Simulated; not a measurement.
# PtS (P4_2/mmc): settings compared

One crystal, PtS, is run at these levels: PBE, LDA; tasks: band structure.

Program: an electronic-structure code. These are calculated values, not measurements. Logs are shortened: lines on timing, memory, paths and dates and some standing lists are left out, and cuts for length are marked.

### Step 1. The structure

It takes space group P4_2/mmc (No. 131, tetragonal). Conventional cell: a = 3.494 Å, b = 3.494 Å, c = 6.116 Å, α = 90.00°, β = 90.00°, γ = 90.00°. Pt (site symmetry mmm) is surrounded by 4 S at 2.32 Å. S (site symmetry -4m2) is surrounded by 4 Pt at 2.32 Å.

The cell comes from a database or a generator and needn't be the stable form of this composition.

### Step 2. Band structure, PBE

Input file input.yaml:

```yaml
crystal:
  lattice:
    - [3.49446173, 0.0, 0.0]
    - [0.0, 3.49446173, 0.0]
    - [0.0, 0.0, 6.11629389]
  atoms:
    - { symbol: Pt, position: [0.0, 0.5, 0.0] }
    - { symbol: Pt, position: [0.5, 0.0, 0.5] }
    - { symbol: S, position: [0.0, 0.0, 0.25] }
    - { symbol: S, position: [0.0, 0.0, 0.75] }
kpoints:
  mp_grid: { grid: [8, 8, 5] }
  band_path:
    path:
      - [0.0, 0.0, 0.0]
      - [0.0, 0.5, 0.0]
      - [0.5, 0.5, 0.0]
      - [0.0, 0.0, 0.0]
      - [0.0, 0.0, 0.5]
      - [0.0, 0.5, 0.5]
      - [0.5, 0.5, 0.5]
      - [0.0, 0.0, 0.5]
    npoints: 10
scf:
  occupations: { method: fermi_dirac, width: 0.05 }
hamiltonian:
  xc: pbe
  pseudopotentials: { kind: all_electron, lapw: { basis_error: 0.002 } }
output:
  forces: true
  stress: true
  eigenvalues: true
```

Potentials or basis: all-electron LAPW, scalar-relativistic.

Started as:

```bash
> dft run input.yaml --threads 2 --pin off --max-ram 6144MiB --backend cpu --events-out ev --progress --plain --runs-dir out
```

Standard output:

```text
Warning: RAYON_NUM_THREADS=2 ignored (pool sized by the plan → 2); use --threads N
LAPW: plane waves up to 8.586 Å⁻¹, error target 2.0e-3 eV per atom; small_component_spin mean_spin; S in spheres of 1.000 Å, 14 of its electrons in bands, Dirac shells []; Pt in spheres of 1.322 Å, 42 of its electrons in bands, Dirac shells [] (how accurate: hamiltonian.pseudopotentials.lapw.basis_error, Limitations)
Engine: dft, x86_64-unknown-linux-gnu
Pseudopotentials: kind: all_electron
Pseudopotential: Pt, LAPW, valence charge 42, lapw/all_electron/scalar/gaussian/Pt, Koelling and Harmon's equation, gaussian nucleus
Pseudopotential: S, LAPW, valence charge 14, lapw/all_electron/scalar/gaussian/S, Koelling and Harmon's equation, gaussian nucleus
Functional definition: PBE
  parameter kappa = 0.804
  parameter beta = 0.06672455060314922
  exchange = pbe_x(kappa = kappa, mu = beta*pi^2/3)
  correlation = pbe_c(beta = beta)
Crystal: 4 atoms, lattice volume = 74.688 Å³
Basis set: ecut = 280.83740154684347 eV, 797 PW (Γ), exchange–correlation at level 2
Bands: 68, of which v1, the nominal top of the filled ones, is band 56 counted from 1 (55 counted from 0)
Symmetry: 16 space group operations
Space group: P42/mmc (ITA 131), of the structure as read, at distance tolerance 4.2e-5 Å
k-points: 45 of 320
Non-local potential: Pt, projectors of the file, none
Non-local potential: S, projectors of the file, none
Initial density: superposition of atomic densities (chi_scale 0.1, normalization cell, long waves kept (reshape's long-wave potential 0.00 eV rms))
Initial wavefunctions: plane waves of lowest kinetic energy (no species holds an atomic orbital)
Functional: x = pbe(κ = 0.804, μ = 0.2195149727645171), c = pbe(β = 0.06672455060314922)
iter 1 solved again at ethr=9.54e-4 eV; its pass at ethr=1.00e-1 eV (dr2=1.07e0 eV) is discarded
SCF iter   1: F=—  HF=-1023642.651152 eV  |F-HF|=—  |Δ(HF+E_count)|=         —  Δρ=4.03e-2  dr2=1.07e0  ethr=9.54e-4  ⟨swp⟩=2.0  Hψ=19359  notcnv=0
preconditioner: auto → Resta (q_TF=auto, 2.919 Å⁻¹)  ε∞=5.1  [insulator: Δε(μ)=0.685 eV  Ē_g=12.057 eV  σ=0.050 eV  W_gap=1.00  n_scr=36 (ndim 8)  ℏωp=24.3 eV  f_vac=0.180  D(μ)=0.00/eV (n_scr^D=0)  ε∞_Penn≈5.1]
SCF iter   2: F=—  HF=-1023641.977520 eV  |F-HF|=—  |Δ(HF+E_count)|=   6.74e-1  Δρ=2.00e-2  dr2=3.27e-1  ethr=9.54e-4  ⟨swp⟩=3.0  Hψ=9324  notcnv=0
SCF iter   3: F=—  HF=-1023641.732839 eV  |F-HF|=—  |Δ(HF+E_count)|=   2.45e-1  Δρ=1.26e-2  dr2=6.80e-2  ethr=2.92e-4  ⟨swp⟩=2.0  Hψ=9090  notcnv=0
SCF iter   4: F=—  HF=-1023641.730265 eV  |F-HF|=—  |Δ(HF+E_count)|=         —  Δρ=3.85e-3  dr2=1.11e-2  ethr=6.07e-5  ⟨swp⟩=2.0  Hψ=8557  notcnv=0
the basis was enlarged: its passes take 1.4 MiB over the memory plan, 2 of 2 planned eigensolver slots
SCF iter   5: F=—  HF=-1023641.728416 eV  |F-HF|=—  |Δ(HF+E_count)|=   1.85e-3  Δρ=1.48e-3  dr2=2.16e-3  ethr=9.94e-6  ⟨swp⟩=2.0  Hψ=8568  notcnv=0
SCF iter   6: F=—  HF=-1023641.729045 eV  |F-HF|=—  |Δ(HF+E_count)|=   6.29e-4  Δρ=4.67e-4  dr2=2.22e-4  ethr=1.93e-6  ⟨swp⟩=2.8  Hψ=8662  notcnv=0
iter 7 solved again at ethr=1.41e-8 eV; its pass at ethr=1.98e-7 eV (dr2=1.58e-5 eV) is discarded
SCF iter   7: F=—  HF=-1023641.729264 eV  |F-HF|=—  |Δ(HF+E_count)|=   2.19e-4  Δρ=1.33e-4  dr2=1.58e-5  ethr=1.41e-8  ⟨swp⟩=2.0  Hψ=15213  notcnv=0
SCF iter   8: F=—  HF=-1023641.729284 eV  |F-HF|=—  |Δ(HF+E_count)|=   2.01e-5  Δρ=3.88e-5  dr2=1.37e-6  ethr=1.41e-8  ⟨swp⟩=3.0  Hψ=9047  notcnv=0
SCF iter   9: F=—  HF=-1023641.729286 eV  |F-HF|=—  |Δ(HF+E_count)|=   1.99e-6  Δρ=1.13e-5  dr2=1.10e-7  ethr=1.22e-9  ⟨swp⟩=3.0  Hψ=9149  notcnv=0
SCF iter  10: F=-1023641.729286 eV  HF=-1023641.729286 eV  |F-HF|=1.90e-8  |Δ(HF+E_count)|=   1.80e-7  Δρ=4.85e-6  dr2=2.13e-8  ethr=9.79e-11  ⟨swp⟩=3.0  Hψ=9102  notcnv=0
SCF 1 converged in 10 iterations: F = -1023641.729286 eV  dr2 = 2.13e-8
NSCF: frozen V_eff on 71 k-points
SCF converged after 10 iterations
Free energy (F): -1023641.729286 eV
Harris-Foulkes:  -1023641.729286 eV  (|F-HF|=1.90e-8)
Internal energy: -1023641.729179 eV  (E = F + TS)
E sigma→0 (E₀):  -1023641.729232 eV
Entropy (-TS):   -0.000108 eV (-0.027 meV/atom)
Fermi energy:    15.193362 eV
--- Per-component energies (eV) ---
  E_band       = -10070.420075
  E_kinetic    = 1159602.754146
  E_xc         = -20784.824105
  E_electrostatic = -2162459.659220  (all electrons and nuclei)
  E_smearing   = -0.000108  (= −TS)
  E_closure    = -0.000000  (closes the sum)
  E_atoms      = -1023619.600545  (free atoms, spherical and without spin; not in F)
  Σ components = -1023641.729286   (vs F -1023641.729286, Δ=0.00e0)
  Basis errors (estimates in eV, not in F): energy 9.3e-4 per atom: plane waves 8.5e-4 (5.0e-4 summed), levels above the bands 6.4e-99, relativity 4.5e-8, radial functions 7.5e-5, core shells 4.6e-7; eigenvalues (radial functions only) 3.8e-6; not estimated: angular momenta, meshes, grids; target (lapw.basis_error) 2.0e-3; muffin-tin radii S 1.000 Å, Pt 1.322 Å
--- Forces (eV/Å), atoms counted from 1 ---
  atom   1  Pt    -0.00000000     0.00000000     0.00000000
  atom   2  Pt     0.00000000     0.00000000     0.00000000
  atom   3  S      0.00000000     0.00000000     0.00000000
  atom   4  S      0.00000000     0.00000000     0.00000000
  max |Σ_I F_I| component: 1.33e-29 eV/Å
--- Stress (GPa, compression-positive) ---
        2.707020       0.000000       0.000000
        0.000000       2.707020       0.000000
        0.000000       0.000000       2.490110
  P = ⅓ Tr σ = 2.6347 GPa (26.347 kbar)
--- Band table (eV; the first three rows and the last of 45) ---
  k-point 0: bands = ["-288.1609", "-288.1609", "-288.0115", "-288.0115", "-287.9235", "-287.9235", "-287.8979", "-287.8979", "-287.8878", "-287.8878", "-191.7013", "-191.7013", "-136.5092", "-136.5091", "-136.4784", "-136.4784", "-136.4784", "-136.4784", "-83.1988", "-83.1987", "-51.8763", "-51.8763", "-51.8741", "-51.8741", "-51.7495", "-51.7495", "-51.6485", "-51.6485", "-51.6326", "-51.6326", "-51.6057", "-51.6057", "-51.6023", "-51.6023", "-37.7335", "-37.7335", "-37.6530", "-37.6432", "-36.9270", "-36.9270", "-0.4683", "1.6786", "6.1400", "8.6961", "8.6961", "10.6949", "11.6117", "12.0332", "12.2001", "12.2001", "12.7679", "12.7679", "12.8050", "13.0423", "13.1099", "13.4622", "18.3502", "18.3502", "18.5513", "20.1710", "21.9281", "22.0375", "22.5052", "22.5052", "25.0321", "25.7659", "27.4091", "28.3338"]
  k-point 1: bands = ["-288.1609", "-288.1609", "-288.0115", "-288.0115", "-287.9235", "-287.9235", "-287.8979", "-287.8979", "-287.8878", "-287.8878", "-191.7013", "-191.7013", "-136.5092", "-136.5091", "-136.4784", "-136.4784", "-136.4784", "-136.4784", "-83.1988", "-83.1987", "-51.8763", "-51.8763", "-51.8741", "-51.8741", "-51.7495", "-51.7495", "-51.6485", "-51.6485", "-51.6326", "-51.6326", "-51.6057", "-51.6057", "-51.6023", "-51.6023", "-37.7335", "-37.7335", "-37.6520", "-37.6442", "-36.9270", "-36.9270", "-0.3287", "1.3476", "6.6740", "8.7175", "8.7175", "10.3791", "11.6957", "11.7291", "11.7291", "11.9282", "12.8327", "12.9203", "13.0794", "13.2030", "13.4590", "13.4590", "17.7176", "17.7176", "19.0959", "20.3944", "21.8404", "21.8685", "23.2817", "23.2817", "25.0943", "25.7978", "27.5722", "28.0946"]
  k-point 2: bands = ["-288.1609", "-288.1609", "-288.0115", "-288.0115", "-287.9235", "-287.9235", "-287.8979", "-287.8979", "-287.8878", "-287.8878", "-191.7013", "-191.7013", "-136.5091", "-136.5091", "-136.4784", "-136.4784", "-136.4784", "-136.4784", "-83.1988", "-83.1987", "-51.8763", "-51.8763", "-51.8741", "-51.8741", "-51.7495", "-51.7495", "-51.6485", "-51.6485", "-51.6326", "-51.6326", "-51.6057", "-51.6057", "-51.6023", "-51.6023", "-37.7335", "-37.7335", "-37.6496", "-37.6466", "-36.9270", "-36.9270", "0.0752", "0.6862", "7.9084", "8.7545", "8.7545", "9.3181", "11.3578", "11.3578", "11.8758", "11.9131", "12.7113", "12.8067", "12.9068", "13.0009", "14.3813", "14.3813", "16.6645", "16.6645", "20.1545", "20.7604", "21.4626", "21.5949", "24.7653", "24.7653", "25.3153", "25.6534", "27.0882", "27.0882"]
  k-point 44: bands = ["-288.1609", "-288.1609", "-288.0115", "-288.0115", "-287.9235", "-287.9235", "-287.8979", "-287.8979", "-287.8878", "-287.8878", "-191.7013", "-191.7013", "-136.5092", "-136.5091", "-136.4784", "-136.4784", "-136.4784", "-136.4784", "-83.1982", "-83.1982", "-51.8762", "-51.8762", "-51.8742", "-51.8742", "-51.7495", "-51.7495", "-51.6485", "-51.6485", "-51.6326", "-51.6326", "-51.6057", "-51.6057", "-51.6024", "-51.6024", "-37.7543", "-37.7527", "-37.6446", "-37.6446", "-36.9393", "-36.9386", "1.2975", "1.3496", "8.4124", "8.4124", "9.1083", "9.3296", "9.5039", "9.5039", "11.8860", "12.3197", "12.5753", "12.5753", "13.6765", "13.6765", "14.7324", "14.7324", "16.1862", "17.1464", "17.6891", "18.9348", "20.8307", "20.8307", "23.8555", "23.8555", "25.2794", "26.4063", "27.6235", "27.8301"]
```

Wall time 44 s (2 threads of Intel Xeon Platinum 8259CL at 2.50GHz (Skylake/Cascade Lake), shared host); peak memory 0.66 GiB.

Results:

```
Free energy             : -1023641.7293 eV
Pressure                : 2.6 GPa
Band gap on the k mesh  : 0.49 eV, direct
Band gap along the path : 0.49 eV, direct
```

Levels at the corners of the path, in eV from the valence-band top:
```tsv
point	band 53	band 54	band 55	band 56	band 57	band 58	band 59	band 60
Γ	-2.09	-1.86	-1.79	-1.44	3.45	3.45	3.65	5.27
X	-2.07	-0.92	-0.43	-0.33	1.41	2.66	2.82	5.04
M	-2.26	-1.86	0.00	0.00	0.49	1.38	4.27	5.87
Γ	-2.09	-1.86	-1.79	-1.44	3.45	3.45	3.65	5.27
Z	-1.95	-1.95	-0.31	-0.31	1.54	1.54	5.70	5.70
R	-2.00	-1.84	-1.79	-0.52	2.14	3.49	3.86	5.62
A	-1.08	-1.08	-0.21	-0.21	1.73	1.73	3.40	3.40
Z	-1.95	-1.95	-0.31	-0.31	1.54	1.54	5.70	5.70
```

Caveat: spin-orbit coupling is left out, which moves the levels of the heavy elements.

### Step 3. Band structure, LDA

Edit input.yaml of step 2 so:

```diff
@@ -26,3 +26,3 @@
 hamiltonian:
-  xc: pbe
+  xc: lda
   pseudopotentials: { kind: all_electron, lapw: { basis_error: 0.002 } }
```

Potentials or basis: all-electron LAPW, scalar-relativistic.

Started as:

```bash
> dft run input.yaml --threads 2 --pin off --max-ram 6144MiB --backend cpu --events-out ev --progress --plain --runs-dir out
```

Run time: 41 s. Hardware: 2 threads of Intel Xeon Platinum 8259CL at 2.50GHz (Skylake/Cascade Lake), shared host; peak memory 0.62 GiB.

It converged, with:

```
Free energy             : -1023021.2383 eV
Pressure                : -5.9 GPa
Band gap on the k mesh  : 0.41 eV, direct
Band gap along the path : 0.41 eV, direct
```

Stress tensor (GPa, compression positive):
```
-5.23  0.00  0.00
 0.00 -5.23  0.00
 0.00  0.00 -7.33
```

Levels at the corners of the path, in eV from the valence-band top:
| point | band 53 | band 54 | band 55 | band 56 | band 57 | band 58 | band 59 | band 60 |
| --- | --- | --- | --- | --- | --- | --- | --- | --- |
| Γ | -2.10 | -1.89 | -1.79 | -1.41 | 3.45 | 3.45 | 3.52 | 5.10 |
| X | -2.07 | -0.91 | -0.43 | -0.30 | 1.28 | 2.66 | 2.78 | 4.89 |
| M | -2.27 | -1.87 | 0.00 | 0.00 | 0.41 | 1.24 | 4.24 | 5.79 |
| Γ | -2.10 | -1.89 | -1.79 | -1.41 | 3.45 | 3.45 | 3.52 | 5.10 |
| Z | -1.95 | -1.95 | -0.29 | -0.29 | 1.51 | 1.51 | 5.58 | 5.58 |
| R | -1.95 | -1.85 | -1.81 | -0.52 | 2.08 | 3.49 | 3.74 | 5.56 |
| A | -1.08 | -1.08 | -0.20 | -0.20 | 1.67 | 1.67 | 3.28 | 3.28 |
| Z | -1.95 | -1.95 | -0.29 | -0.29 | 1.51 | 1.51 | 5.58 | 5.58 |

Caveat: spin-orbit coupling is left out, which moves the levels of the heavy elements. LDA gaps usually lie below the measured ones, often by a third to a half.
